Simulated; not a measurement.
# Nb2O5 (C2/m): relaxation of cell and atoms with PBE+D4

Aim: the relaxation of cell and atoms of Nb2O5 with PBE+D4.

All numbers are computed with an electronic-structure code; they aren't measurements. Logs are shortened: lines on timing, memory, paths and dates and some standing lists are left out, and cuts for length are marked.

**1. The crystal as given**

The structure is monoclinic, space group C2/m (No. 12). Conventional cell: a = 13.007 Å, b = 3.859 Å, c = 4.019 Å, α = 90.00°, β = 90.84°, γ = 90.00°. Nb (site symmetry m) has 4 O at 1.80 to 2.01 Å as nearest neighbours. O (site symmetry m) has 3 Nb at 2.01 to 2.21 Å as nearest neighbours. O (site symmetry 2/m) has 2 Nb at 1.92 Å as nearest neighbours. O (site symmetry m) is surrounded by 1 Nb at 1.80 Å.

The cell comes from a database or a generator and needn't be the stable form of this composition.

**2. Relaxation of cell and atoms, PBE+D4**

input.yaml reads:

```yaml
crystal:
  lattice:
    - [6.50374274, -1.9294121456, 0.0]
    - [6.50374274, 1.9294121456, 0.0]
    - [-0.0588419204, 0.0, 4.0181868313]
  atoms:
    - { symbol: Nb, position: [0.14652102, 0.14652102, 0.06806072] }
    - { symbol: Nb, position: [0.85347898, 0.85347898, 0.93193928] }
    - { symbol: O, position: [0.31489838, 0.31489838, 0.99456797] }
    - { symbol: O, position: [0.68510162, 0.68510162, 0.00543203] }
    - { symbol: O, position: [0.0, 0.0, 0.0] }
    - { symbol: O, position: [0.149038, 0.149038, 0.51562655] }
    - { symbol: O, position: [0.850962, 0.850962, 0.48437345] }
hamiltonian:
  xc: pbe
  pseudopotentials: { kind: paw }
  dispersion: d4
kpoints:
  mp_grid: { grid: [7, 7, 7] }
scf:
  occupations: { method: fermi_dirac, width: 0.05 }
output:
  forces: true
  stress: true
  eigenvalues: true
relax:
  f_tol: 0.01
  max_steps: 40
  cell: { stress_tol: 0.05 }
```

Potentials or basis: built-in PAW.

The run is started by

```console
> dft run input.yaml --threads 4 --pin off --max-ram 11264MiB --backend cpu --events-out ev --progress --plain --runs-dir out
```

Standard output:

```text
Warning: RAYON_NUM_THREADS=4 ignored (pool sized by the plan → 4); use --threads N
Engine: dft, aarch64-unknown-linux-gnu
Pseudopotentials: kind: paw
Pseudopotential: Nb, paw, valence charge 13, recommended cutoff 420 eV (normal), Nb.paw
Pseudopotential: O, paw, valence charge 6, recommended cutoff 420 eV (normal), O.paw
Functional definition: PBE
  parameter kappa = 0.804
  parameter beta = 0.06672455060314922
  exchange = pbe_x(kappa = kappa, mu = beta*pi^2/3)
  correlation = pbe_c(beta = beta)
Crystal: 7 atoms, lattice volume = 100.844 Å³
Basis set: ecut = 420 eV, 1981 PW (Γ), exchange–correlation on 96×96×54 points (8 copies of the dense FFT grid, shifted against one another)
Bands: 35, of which v1, the nominal top of the filled ones, is band 28 counted from 1 (27 counted from 0)
Symmetry: 4 space group operations
Space group: C2/m (ITA 12), of the structure as read, at distance tolerance 4.7e-5 Å
k-points: 100 of 343
Non-local potential: Nb, projectors of the file, l = 0: 3, l = 1: 2, l = 2: 2, l = 3: 1
Non-local potential: O, projectors of the file, l = 0: 2, l = 1: 2, l = 2: 1
PAW form: soft (Blöchl's): semilocal exchange-correlation on the pseudo side does not see the compensation charge
PAW one-centre angular grid: Nb, 590 points (default); XC on 64 Gauss nodes
PAW one-centre angular grid: O, 110 points (default); XC on 64 Gauss nodes
Initial density: superposition of atomic densities (neutral atoms: chi_scale 0, normalization atom), corrected by the library's trained network
Initial wavefunctions: pseudopotential atomic-orbital guess
Functional: x = pbe(κ = 0.804, μ = 0.2195149727645171), c = pbe(β = 0.06672455060314922)
SCF iter   1: F=—  HF=-11949.157999 eV  |F-HF|=—  |Δ(HF+E_count)|=         —  Δρ=4.07e-3  dr2=1.26e-2  ethr=1.77e-3  ⟨swp⟩=6.2  Hψ=14172  notcnv=0
preconditioner: auto → Resta (q_TF=auto, 2.474 Å⁻¹)  ε∞=6.0  [insulator: Δε(μ)=2.235 eV  Ē_g=10.473 eV  σ=0.050 eV  W_gap=1.00  n_scr=28 (ndim 8)  ℏωp=23.4 eV  f_vac=0.167  D(μ)=0.00/eV (n_scr^D=0)  ε∞_Penn≈6.0]
SCF iter   2: F=—  HF=-11949.158297 eV  |F-HF|=—  |Δ(HF+E_count)|=   2.98e-4  Δρ=2.08e-3  dr2=2.60e-3  ethr=2.25e-5  ⟨swp⟩=2.1  Hψ=6200  notcnv=0  defer=19
SCF iter   3: F=—  HF=-11949.158499 eV  |F-HF|=—  |Δ(HF+E_count)|=   2.02e-4  Δρ=1.02e-3  dr2=5.47e-4  ethr=4.64e-6  ⟨swp⟩=2.0  Hψ=4946  notcnv=0  defer=19
SCF iter   4: F=—  HF=-11949.158844 eV  |F-HF|=—  |Δ(HF+E_count)|=   3.45e-4  Δρ=4.24e-4  dr2=1.40e-4  ethr=9.77e-7  ⟨swp⟩=2.8  Hψ=5815  notcnv=0  defer=19
SCF iter   5: F=—  HF=-11949.158903 eV  |F-HF|=—  |Δ(HF+E_count)|=   5.84e-5  Δρ=1.28e-4  dr2=1.39e-5  ethr=2.49e-7  ⟨swp⟩=2.0  Hψ=5064  notcnv=0  defer=19
SCF iter   6: F=—  HF=-11949.158645 eV  |F-HF|=—  |Δ(HF+E_count)|=   2.58e-4  Δρ=3.59e-5  dr2=1.38e-6  ethr=2.49e-8  ⟨swp⟩=2.1  Hψ=5793  notcnv=0  defer=19
SCF iter   7: F=—  HF=-11949.158646 eV  |F-HF|=—  |Δ(HF+E_count)|=   1.84e-6  Δρ=2.32e-5  dr2=4.74e-7  ethr=2.46e-9  ⟨swp⟩=2.0  Hψ=5364  notcnv=0  defer=19
SCF iter   8: F=-11949.158646 eV  HF=-11949.158646 eV  |F-HF|=2.69e-8  |Δ(HF+E_count)|=   6.98e-8  Δρ=7.17e-6  dr2=5.34e-8  ethr=1.79e-10  ⟨swp⟩=7.1  Hψ=14776  notcnv=0
SCF 1 converged in 8 iterations: F = -11949.158646 eV  dr2 = 5.34e-8
relax step   1: F+E_penalty+E_count = -11949.15864644 eV  Δ(F+E_penalty+E_count) = +0.000e0 eV  max|allowed force component| = 5.577e-1 eV/Å  Δτ_max = 0.0000 Å  P = -4.266 GPa  Ω = 100.844 Å³  (8 SCF iters, dr2 threshold 1.00e-7 eV, accepted)
Crystal: 7 atoms, lattice volume = 98.708 Å³
Basis set: ecut = 420 eV, 1951 PW (Γ), exchange–correlation on 96×96×54 points (8 copies of the dense FFT grid, shifted against one another)
Initial density: handed on by an earlier stage of this run
Initial wavefunctions: those handed on with the density
iter 1 solved again at ethr=2.21e-5 eV; its pass at ethr=3.10e-3 eV (dr2=1.24e-2 eV) is discarded
SCF iter   1: F=—  HF=-11949.201592 eV  |F-HF|=—  |Δ(HF+E_count)|=         —  Δρ=4.19e-3  dr2=1.29e-2  ethr=2.21e-5  ⟨swp⟩=1.1  Hψ=18133  notcnv=0
[... 76 lines left out ...]
relax step   8: F+E_penalty+E_count = -11949.19186055 eV  Δ(F+E_penalty+E_count) = -3.193e-4 eV  max|allowed force component| = 6.834e-4 eV/Å  Δτ_max = 0.0008 Å  P = -0.003 GPa  Ω = 98.887 Å³  energy of the carried Pulay correction = +2.885e-4 eV  (5 SCF iters, dr2 threshold 4.20e-8 eV, accepted)
iter 1 solved again at ethr=4.50e-8 eV; its pass at ethr=3.10e-3 eV (dr2=2.52e-5 eV) is discarded
SCF iter   1: F=—  HF=-11949.192004 eV  |F-HF|=—  |Δ(HF+E_count)|=         —  Δρ=1.79e-5  dr2=1.22e-7  ethr=4.50e-8  ⟨swp⟩=4.1  Hψ=25227  notcnv=0
preconditioner: auto → Resta (q_TF=auto, 2.482 Å⁻¹)  ε∞=5.9  [insulator: Δε(μ)=2.369 eV  Ē_g=10.674 eV  σ=0.050 eV  W_gap=1.00  n_scr=26 (ndim 8)  ℏωp=23.6 eV  f_vac=0.164  D(μ)=0.00/eV (n_scr^D=0)  ε∞_Penn≈5.9]
SCF iter   2: F=—  HF=-11949.191569 eV  |F-HF|=—  |Δ(HF+E_count)|=   4.35e-4  Δρ=1.08e-5  dr2=7.97e-8  ethr=2.17e-10  ⟨swp⟩=3.0  Hψ=8263  notcnv=0
SCF iter   3: F=—  HF=-11949.191569 eV  |F-HF|=—  |Δ(HF+E_count)|=   5.08e-9  Δρ=5.05e-6  dr2=1.65e-8  ethr=1.42e-10  ⟨swp⟩=2.0  Hψ=4482  notcnv=0
SCF iter   4: F=—  HF=-11949.191569 eV  |F-HF|=—  |Δ(HF+E_count)|=   8.45e-9  Δρ=1.46e-6  dr2=4.59e-9  ethr=2.94e-11  ⟨swp⟩=2.0  Hψ=5179  notcnv=0
SCF iter   5: F=—  HF=-11949.191569 eV  |F-HF|=—  |Δ(HF+E_count)|=   1.60e-9  Δρ=1.69e-6  dr2=9.76e-10  ethr=8.19e-12  ⟨swp⟩=2.1  Hψ=4945  notcnv=0
SCF iter   6: F=—  HF=-11949.191569 eV  |F-HF|=—  |Δ(HF+E_count)|=  6.97e-10  Δρ=1.21e-6  dr2=6.86e-10  ethr=1.74e-12  ⟨swp⟩=2.0  Hψ=5356  notcnv=0
SCF iter   7: F=—  HF=-11949.191569 eV  |F-HF|=—  |Δ(HF+E_count)|=  2.73e-11  Δρ=7.17e-7  dr2=1.63e-10  ethr=1.23e-12  ⟨swp⟩=2.0  Hψ=5159  notcnv=0
SCF iter   8: F=-11949.191569 eV  HF=-11949.191569 eV  |F-HF|=1.82e-12  |Δ(HF+E_count)|=  1.04e-10  Δρ=2.01e-7  dr2=1.35e-11  ethr=1.00e-12  ⟨swp⟩=4.0  Hψ=10986  notcnv=0
SCF 9 converged in 8 iterations: F = -11949.191569 eV  dr2 = 1.35e-11
relax step   9: F+E_penalty+E_count = -11949.19156895 eV  Δ(F+E_penalty+E_count) = +2.916e-4 eV  max|allowed force component| = 6.834e-4 eV/Å  Δτ_max = 0.0000 Å  P = -0.006 GPa  Ω = 98.887 Å³  stress off target by 8.42e-3 GPa  SCF on the basis re-selected at this cell (its energy is not comparable with the rows above)  (8 SCF iters)
basis re-selected at this cell: Δ(F+E_penalty+E_count) = +2.916e-4 eV, ΔP = -0.003 GPa vs the last step (what re-selecting the basis moved, of the pressure what is left beyond the Pulay correction that the steps carried, after the strain that the cell walked since its last selection, with what the two solves' SCF thresholds leave and, on support functions, any second-order correction that the steps lacked; it is no measure of the basis error at this ecutwfc). This SCF's stress stands 8.42e-3 GPa from its target on what of the cell is left free (relax.cell.stress_tol is 5.00e-2 GPa) and its largest allowed force component is 6.83e-4 eV/Å (relax.f_tol is 1.00e-2 eV/Å): within both
SCF converged after 8 iterations
Free energy (F): -11949.191569 eV
Harris-Foulkes:  -11949.191569 eV  (|F-HF|=1.82e-12)
Internal energy: -11949.191569 eV  (E = F + TS)
E sigma→0 (E₀):  -11949.191569 eV
Fermi energy:    7.428449 eV
--- Per-component energies (eV) ---
  E_band       = -486.385690
  E_kinetic    = 1661.714972
  E_local      = -4733.485115  (includes V_loc(G=0)·N_el)
  E_nonlocal   = 469.390705
  E_hartree    = 1700.229357
  E_xc         = -718.912430
  E_vxc        = -894.715973  (∫ρ·V_xc dr)
  E_paw        = -6933.986963  (= ΣΔE_a)
  E_vpaw       = -389.761216  (= ΣTr[D̂ρ^β])
  E_aug_tail   = 0.012239  (compensation charges beyond the density's cutoff)
  E_ewald      = -3392.990018
  E_disp       = -1.164316  (pairwise vdW)
  E_smearing   = -0.000000  (= −TS)
  E_closure    = -0.000000  (closes the sum)
  Σ components = -11949.191569   (vs F -11949.191569, Δ=0.00e0)
--- Forces (eV/Å), atoms counted from 1 ---
  atom   1  Nb     0.00068338     0.00000000    -0.00033943
  atom   2  Nb    -0.00068338    -0.00000000     0.00033943
  atom   3  O     -0.00015952    -0.00000000    -0.00016160
  atom   4  O      0.00015952     0.00000000     0.00016160
  atom   5  O     -0.00000000     0.00000000     0.00000000
  atom   6  O     -0.00028125    -0.00000000    -0.00004387
  atom   7  O      0.00028125     0.00000000     0.00004387
  max |Σ_I F_I| component: 0.00e0 eV/Å
--- Stress (GPa, compression-positive) ---
       -0.005188       0.000000      -0.000084
        0.000000      -0.008419       0.000000
       -0.000084       0.000000      -0.003942
  P = ⅓ Tr σ = -0.0058 GPa (-0.058 kbar)
--- Band table (eV; the first three rows and the last of 100) ---
  k-point 0: bands = ["-48.4820", "-48.4598", "-24.8677", "-24.6816", "-24.6681", "-24.6149", "-24.5458", "-24.5421", "-11.5042", "-10.9224", "-10.2408", "-10.1733", "-10.1321", "1.6992", "1.7872", "1.8771", "3.4293", "3.4380", "3.9544", "4.2081", "4.3201", "4.5245", "4.8071", "4.8077", "5.0470", "5.2098", "5.3149", "5.5157", "8.7731", "9.1331", "9.4007", "10.6477", "10.8572", "11.5194", "11.7451"]
  k-point 1: bands = ["-48.4816", "-48.4595", "-24.8667", "-24.7055", "-24.6911", "-24.6140", "-24.5450", "-24.5420", "-11.4838", "-10.9159", "-10.2173", "-10.0296", "-9.9486", "1.6851", "1.7756", "1.8449", "2.9353", "3.4333", "3.5207", "4.0607", "4.1951", "4.3638", "4.6461", "4.8464", "4.9383", "4.9653", "5.0924", "5.4014", "9.0738", "9.4938", "9.7684", "10.8063", "10.9505", "11.5316", "12.0474"]
  k-point 2: bands = ["-48.4807", "-48.4587", "-24.8645", "-24.7589", "-24.7420", "-24.6119", "-24.5432", "-24.5412", "-11.4478", "-10.9046", "-10.2076", "-9.6201", "-9.5038", "1.5492", "1.7471", "1.7558", "2.2999", "2.4677", "2.9009", "3.3896", "3.7918", "4.1861", "4.3699", "4.4940", "4.6683", "4.9998", "5.0672", "5.7505", "9.5887", "10.2587", "10.5392", "11.2607", "11.2820", "11.5855", "12.6717"]
  k-point 99: bands = ["-48.4762", "-48.4603", "-24.8063", "-24.8017", "-24.7335", "-24.6884", "-24.6188", "-24.5570", "-11.1264", "-10.8074", "-10.2748", "-9.2167", "-9.1208", "0.8961", "1.1386", "1.4275", "1.5147", "2.3983", "2.6284", "2.9281", "3.6953", "3.7557", "4.2320", "4.3161", "4.5141", "5.2893", "5.5107", "6.0721", "9.4405", "10.6363", "10.9379", "11.2221", "11.3482", "11.8961", "12.1524"]
--- Relaxed structure (7 steps of the walk, 7 accepted, 2 SCFs on fresh bases) ---
  F+E_penalty+E_count = -11949.19156895 eV   max|allowed force component| = 6.834e-4 eV/Å   (the final SCF, on the basis selected at the relaxed cell)
  cell:  # Å, volume = 98.8865 Å³
    - [6.469108906531358, -1.913672156575305, 0.009295050198161871]
    - [6.469108906531358, 1.913672156575305, 0.009295050198161871]
    - [-0.052785842976704626, 0.0, 3.99380531689139]
  atoms:
    - { symbol: Nb, position: [0.14612388063251835, 0.14612388063251835, 0.06623539696402886] }
    - { symbol: Nb, position: [0.8538761193674814, 0.8538761193674814, 0.933764603035971] }
    - { symbol: O, position: [0.3154195442130362, 0.3154195442130362, 0.9963696861936389] }
    - { symbol: O, position: [0.6845804557869632, 0.6845804557869632, 0.0036303138063608137] }
    - { symbol: O, position: [-1.783502407384011e-20, -1.783502407384011e-20, 5.781937145167893e-21] }
    - { symbol: O, position: [0.1481578632555009, 0.1481578632555009, 0.512047518528324] }
    - { symbol: O, position: [0.8518421367444992, 0.8518421367444992, 0.4879524814716758] }
```

Wall time 52 s (4 threads of Arm Neoverse V1, shared host); peak memory 0.61 GiB.

Results:

```
Free energy                            : -11949.1916 eV
Relaxed volume                         : 14.13 Å³/atom
Relaxed cell                           : a = 6.746 Å, b = 6.746 Å, c = 3.994 Å, α = 90.65°, β = 90.65°, γ = 32.96°
Space group after relaxing (to 0.05 Å) : C2/m (No. 12)
Energy gained by relaxing              : 4.7 meV/atom
Ionic steps                            : 9
Pressure after relaxing                : 0.0 GPa
Band gap on the k mesh                 : 2.37 eV, indirect (least direct gap 2.98 eV)
```

The path:
```tsv
step	energy change (eV)	largest force (eV/Å)	volume (Å³)
1	0.0000	0.5596	100.84
2	-0.0390	0.0952	98.71
3	-0.0390	0.0438	98.89
4	-0.0390	0.0202	98.95
5	-0.0391	0.0134	98.95
6	-0.0391	0.0022	98.96
7	-0.0329	0.0023	98.96
8	-0.0332	0.0008	98.89
9	-0.0329	0.0008	98.89
```

Final structure:
```yaml
crystal:
  lattice:
    - [6.46911, -1.91367, 0.00930]
    - [6.46911, 1.91367, 0.00930]
    - [-0.05279, 0.00000, 3.99381]
  atoms:
    - { symbol: Nb, position: [0.14612, 0.14612, 0.06624] }
    - { symbol: Nb, position: [0.85388, 0.85388, 0.93376] }
    - { symbol: O, position: [0.31542, 0.31542, 0.99637] }
    - { symbol: O, position: [0.68458, 0.68458, 0.00363] }
    - { symbol: O, position: [0.00000, 0.00000, 0.00000] }
    - { symbol: O, position: [0.14816, 0.14816, 0.51205] }
    - { symbol: O, position: [0.85184, 0.85184, 0.48795] }
```

Levels at points of the mesh, in eV from the valence-band top:
| k point | band 24 | band 25 | band 26 | band 27 | band 28 | band 29 | band 30 | band 31 | band 32 | band 33 |
| --- | --- | --- | --- | --- | --- | --- | --- | --- | --- | --- |
| (0.00, 0.00, 0.00) | -1.38 | -1.14 | -0.97 | -0.87 | -0.67 | 2.59 | 2.95 | 3.22 | 4.46 | 4.67 |

Caveat: odd divisions of the mesh miss points on the zone boundary, where band edges often lie, so the gap on the mesh can be too wide; the plane-wave basis is chosen anew once the cell has moved, so the energies of steps on either side of that aren't comparable; the pressure holds a Pulay correction of +0.6 GPa for the finite cutoff. A k mesh can miss the band edges.
